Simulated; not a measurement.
## Coordination and ¹⁷O quadrupole coupling in NbSbO₄

Cell: a COD entry (perhaps calculated rather than measured) whose atoms were relaxed with PBE, the cell held.

Space group Pna2_1 (No. 33); a = 5.5570, b = 4.9320, c = 11.7950 Å.

| site | Wyckoff | site symmetry | x | y | z |
| --- | --- | --- | --- | --- | --- |
| Nb | 4a | 1 | 0.1042 | 0.9881 | 0.9983 |
| Sb | 4a | 1 | 0.4642 | 0.0422 | 0.2464 |
| O9 | 4a | 1 | 0.3567 | 0.2866 | 0.9555 |
| O13 | 4a | 1 | 0.1829 | 0.8355 | 0.8502 |
| O17 | 4a | 1 | 0.4269 | 0.8020 | 0.0618 |
| O21 | 4a | 1 | 0.1453 | 0.1639 | 0.1599 |

One atom of each set is listed.

All values are calculated (DFT, PBE, plane waves and PAW, scalar-relativistic, 420 eV cutoff, Γ-centred 4×4×2 k-points, Fermi–Dirac smearing 0.02 eV), not measured.

Q(¹⁷O) = -25.58 mb.

Task: Order the O environments from the weakest to the strongest quadrupole coupling.
A. O17: 2 Nb at 1.89–2.15 Å, angle 128°; also 1 Sb at 2.49 Å
B. O21: 2 Sb at 2.04–2.13 Å, 1 Nb at 2.11 Å
C. O13: 1 Nb at 1.95 Å, 1 Sb at 2.06 Å, angle 135°; also 1 Sb at 2.39 Å
D. O9: 2 Nb at 1.84–2.10 Å, angle 149°; also 2 Sb at 3.12–3.29 Å

Result: D (0.966 MHz, η = 0.69), A (1.30 MHz, η = 0.49), C (3.60 MHz, η = 0.76), B (4.70 MHz, η = 0.85).

Like point charges on the first shell alone (each adding as 1/d³) would give another order (O21 < O17 < O13 < O9): the kind of neighbour, the covalent part of each bond and the atoms beyond the first shell count as well.

Without spin–orbit coupling (the program notes it for Nb and Sb) the gradients can shift by some per cent, and by up to a factor of two, as the program warns.

Timing: a run of the calculation behind this (24 atoms in its input) needed 7.3 min of wall time on one thread of Arm Neoverse V2. Command: `dft run input.yaml --threads 1 --pin off --max-ram 3072MiB --backend cpu --events-out ev --progress --plain --runs-dir out`. The host was shared, and the program was a development build.
